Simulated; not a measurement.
## Gradients around a point defect in Si with phosphorus replacing Si

Defect: phosphorus replacing Si, cell charge +1, 54 atoms; a supercell of Si (diamond type, Fd-3m) built from a structure deposited in the COD, with the ions relaxed around the defect (PBE).

```yaml
crystal:
  lattice:
    - [0.00000, 8.14068, 8.14068]
    - [8.14068, 0.00000, 8.14068]
    - [8.14068, 8.14068, 0.00000]
  atoms:
    - { symbol: P, position: [0.25000, 0.25000, 0.25000] }
    - { symbol: Si, position: [0.25116, 0.25116, 0.58228] }
    - { symbol: Si, position: [0.25116, 0.25116, 0.91541] }
    - { symbol: Si, position: [0.25116, 0.58228, 0.25116] }
    - { symbol: Si, position: [0.25051, 0.58316, 0.58316] }
    - { symbol: Si, position: [0.25116, 0.58228, 0.91541] }
    - { symbol: Si, position: [0.25116, 0.91541, 0.25116] }
    - { symbol: Si, position: [0.25116, 0.91541, 0.58228] }
    - { symbol: Si, position: [0.25057, 0.91648, 0.91648] }
    - { symbol: Si, position: [0.58228, 0.25116, 0.25116] }
    - { symbol: Si, position: [0.58316, 0.25051, 0.58316] }
    - { symbol: Si, position: [0.58228, 0.25116, 0.91541] }
    - { symbol: Si, position: [0.58316, 0.58316, 0.25051] }
    - { symbol: Si, position: [0.58316, 0.58316, 0.58316] }
    - { symbol: Si, position: [0.58366, 0.58366, 0.91634] }
    - { symbol: Si, position: [0.58228, 0.91541, 0.25116] }
    - { symbol: Si, position: [0.58366, 0.91634, 0.58366] }
    - { symbol: Si, position: [0.58366, 0.91634, 0.91634] }
    - { symbol: Si, position: [0.91541, 0.25116, 0.25116] }
    - { symbol: Si, position: [0.91541, 0.25116, 0.58228] }
    - { symbol: Si, position: [0.91648, 0.25057, 0.91648] }
    - { symbol: Si, position: [0.91541, 0.58228, 0.25116] }
    - { symbol: Si, position: [0.91634, 0.58366, 0.58366] }
    - { symbol: Si, position: [0.91634, 0.58366, 0.91634] }
    - { symbol: Si, position: [0.91648, 0.91648, 0.25057] }
    - { symbol: Si, position: [0.91634, 0.91634, 0.58366] }
    - { symbol: Si, position: [0.91648, 0.91648, 0.91648] }
    - { symbol: Si, position: [0.16659, 0.16659, 0.16659] }
    - { symbol: Si, position: [0.16659, 0.16659, 0.50022] }
    - { symbol: Si, position: [0.16610, 0.16610, 0.83390] }
    - { symbol: Si, position: [0.16659, 0.50022, 0.16659] }
    - { symbol: Si, position: [0.16591, 0.50064, 0.50064] }
    - { symbol: Si, position: [0.16591, 0.50064, 0.83282] }
    - { symbol: Si, position: [0.16610, 0.83390, 0.16610] }
    - { symbol: Si, position: [0.16591, 0.83282, 0.50064] }
    - { symbol: Si, position: [0.16610, 0.83390, 0.83390] }
    - { symbol: Si, position: [0.50022, 0.16659, 0.16659] }
    - { symbol: Si, position: [0.50064, 0.16591, 0.50064] }
    - { symbol: Si, position: [0.50064, 0.16591, 0.83282] }
    - { symbol: Si, position: [0.50064, 0.50064, 0.16591] }
    - { symbol: Si, position: [0.50000, 0.50000, 0.50000] }
    - { symbol: Si, position: [0.50064, 0.50064, 0.83282] }
    - { symbol: Si, position: [0.50064, 0.83282, 0.16591] }
    - { symbol: Si, position: [0.50064, 0.83282, 0.50064] }
    - { symbol: Si, position: [0.50016, 0.83328, 0.83328] }
    - { symbol: Si, position: [0.83390, 0.16610, 0.16610] }
    - { symbol: Si, position: [0.83282, 0.16591, 0.50064] }
    - { symbol: Si, position: [0.83390, 0.16610, 0.83390] }
    - { symbol: Si, position: [0.83282, 0.50064, 0.16591] }
    - { symbol: Si, position: [0.83282, 0.50064, 0.50064] }
    - { symbol: Si, position: [0.83328, 0.50016, 0.83328] }
    - { symbol: Si, position: [0.83390, 0.83390, 0.16610] }
    - { symbol: Si, position: [0.83328, 0.83328, 0.50016] }
    - { symbol: Si, position: [0.83328, 0.83328, 0.83328] }
```

Atom numbers follow the list; atoms alike are taken as one site, whose name carries the number of the first.

The defect sits at fractional position (0.2500, 0.2500, 0.2500).

The numbers come from a DFT calculation (PBE, plane waves and PAW, scalar-relativistic, 420 eV cutoff, Γ-centred 2×2×2 k-points, Fermi–Dirac smearing 0.01 eV, cell charge +1).

V_zz is the principal component of the electric field gradient with the largest magnitude, and η = (V_xx − V_yy)/V_zz.

**Question.** List the sites by distance from the defect with their parameters.

**Answer.** The run is not spin-polarised.

| site | atoms alike | distance (Å) | V_zz (10²¹ V/m²) | η |
| --- | --- | --- | --- | --- |
| P | 1 | 0.00 | 0.00 | – |
| Si28 | 4 | 2.35 | 4.90 | 0.00 |
| Si2 | 12 | 3.84 | 0.86 | 0.48 |
| Si32 | 12 | 4.51 | -0.21 | 0.86 |
| Si15 | 6 | 5.43 | -0.12 | 0.68 |
| Si30 | 6 | 5.92 | 0.62 | 0.82 |
| Si5 | 8 | 6.65 | -0.13 | 0.00 |
| Si41 | 1 | 7.05 | 0.00 | – |
| Si45 | 4 | 7.05 | 0.040 | 0.00 |

In the pure host every site is cubic and has no gradient, so all of these come from the defect and its images; values under about 0.05 can also be noise of the relaxation.

The impurity has 4 Si at 2.35 Å.

The defect repeats with the cell of 54 atoms, so it feels its images. Si30, Si5, Si41 and Si45 lie about as near to a second image as to the first, so V_zz and η there (zeros too) aren't those beside a lone defect. The relaxation keeps the site symmetry -43m of the start, so the impurity can't leave its site; a start off the site could end lower. A uniform background compensates the cell's charge. With a gap of 0.5 eV on this mesh, small gradients can still move by 0.1 × 10²¹ V/m² or more as the k-mesh gets denser. Where η is near 1 the sign of V_zz means little.

The run behind this (54 atoms in its input) took 1.9 min on one thread of Arm Neoverse V2, with a peak memory of 1.7 GiB. The command was `dft run input.yaml --threads 1 --pin off --max-ram 3072MiB --backend cpu --events-out ev --progress --plain --runs-dir out`. The machine was shared, and the program was a development build.
